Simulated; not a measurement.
A plane-wave DFT run (scalar-relativistic PAW potentials unless the input names others): input and command.

```yaml
crystal:
  lattice:
    - [0.0, 2.3031393716, 2.3031393716]
    - [2.3031393716, 0.0, 2.3031393716]
    - [2.3031393716, 2.3031393716, 0.0]
  atoms:
    - { symbol: Sc, position: [0.0, 0.0, 0.0] }
    - { symbol: H, position: [0.25, 0.25, 0.25] }
    - { symbol: H, position: [0.75, 0.75, 0.75] }
basis:
  ecutwfc: "350 eV"
kpoints:
  mp_grid: { grid: [16, 16, 16] }
hamiltonian:
  xc: pbesol
scf:
  occupations: { method: gaussian, width: 0.1 }
output:
  forces: true
  eigenvalues: true
  stress: true
```

```bash
dft run input.yaml --threads 1 --pin off --max-ram 1331MiB --backend cpu --events-out ev --progress --plain --runs-dir out
```

Abridged log:
```
Warning: basis.ecutwfc = 350 eV is below the records' recommended 420 eV, and the density's cutoff is lower with it unless basis.ecutrho_ratio is high enough to keep the records' density cutoff: compare with a run at a higher cutoff
Basis set: ecut = 350 eV, 339 PW (Γ), exchange–correlation on 40×40×40 points (8 copies of the dense FFT grid, shifted against one another)
Bands: 11, of which v1, the nominal top of the filled ones, is band 7 counted from 1 (6 counted from 0)
Symmetry: 48 space group operations
k-points: 145 of 4096
SCF iter   1: F=—  HF=-2144.821634 eV  |F-HF|=—  |Δ(HF+E_count)|=         —  Δρ=8.33e-3  dr2=9.37e-3  ethr=1.77e-3  ⟨swp⟩=4.1  Hψ=8081  notcnv=0
SCF iter   2: F=—  HF=-2144.818927 eV  |F-HF|=—  |Δ(HF+E_count)|=   2.71e-3  Δρ=4.49e-3  dr2=2.97e-3  ethr=7.20e-5  ⟨swp⟩=1.0  Hψ=2755  notcnv=0
SCF iter   3: F=—  HF=-2144.817919 eV  |F-HF|=—  |Δ(HF+E_count)|=   1.01e-3  Δρ=2.31e-4  dr2=5.11e-6  ethr=2.28e-5  ⟨swp⟩=2.0  Hψ=1863  notcnv=0  defer=1
SCF iter   4: F=—  HF=-2144.817947 eV  |F-HF|=—  |Δ(HF+E_count)|=   2.80e-5  Δρ=9.20e-5  dr2=1.85e-6  ethr=3.93e-8  ⟨swp⟩=2.0  Hψ=2459  notcnv=0  defer=1
SCF iter   5: F=-2144.817946 eV  HF=-2144.817946 eV  |F-HF|=1.98e-10  |Δ(HF+E_count)|=   6.97e-7  Δρ=1.72e-5  dr2=3.59e-8  ethr=1.42e-8  ⟨swp⟩=2.2  Hψ=2293  notcnv=0  defer=1
SCF iter   6: F=-2144.817946 eV  HF=-2144.817946 eV  |F-HF|=1.05e-10  |Δ(HF+E_count)|=   9.81e-9  Δρ=2.31e-6  dr2=8.24e-10  ethr=2.76e-10  ⟨swp⟩=2.4  Hψ=5400  notcnv=0
SCF 1 converged in 6 iterations: F = -2144.817946 eV  dr2 = 8.24e-10
SCF converged after 6 iterations
Free energy (F): -2144.817946 eV
Harris-Foulkes:  -2144.817946 eV  (|F-HF|=1.05e-10)
Internal energy: -2144.814835 eV  (E = F + TS)
E sigma→0 (E₀):  -2144.816390 eV
Entropy (-TS):   -0.003111 eV (-1.037 meV/atom)
Fermi energy:    10.367696 eV
--- Forces (eV/Å), atoms counted from 1 ---
  atom   1  Sc     0.00000000     0.00000000     0.00000000
  atom   2  H      0.00000000     0.00000000     0.00000000
  atom   3  H      0.00000000     0.00000000     0.00000000
--- Stress (GPa, compression-positive) ---
        9.184472       0.000000       0.000000
        0.000000       9.184472       0.000000
        0.000000       0.000000       9.184472
  P = ⅓ Tr σ = 9.1845 GPa (91.845 kbar)
```

Apart from outputs and empty bands, the input differs from a reference run on usual settings in basis.ecutwfc: 420 → "350 eV". The reference, at the same geometry (not necessarily relaxed), gave pressure 9.12 GPa, largest force 0.000 eV/Å, no gap on the mesh. This run converged in 6 SCF iterations (reference: 6) with an energy at zero smearing 4.71 meV/atom above the reference's, pressure 9.18 GPa, largest force 0.000 eV/Å, no gap on the mesh. Its cutoff is looser than usual, and the result moved.

Timing: of two timed runs behind this (inputs of 3 atoms), the shorter needed 4.3 s of wall time and the longer 9.7 s, on one thread (processor not recorded). Of these: PBEsol single point, 9.7 s. The program was a development build.
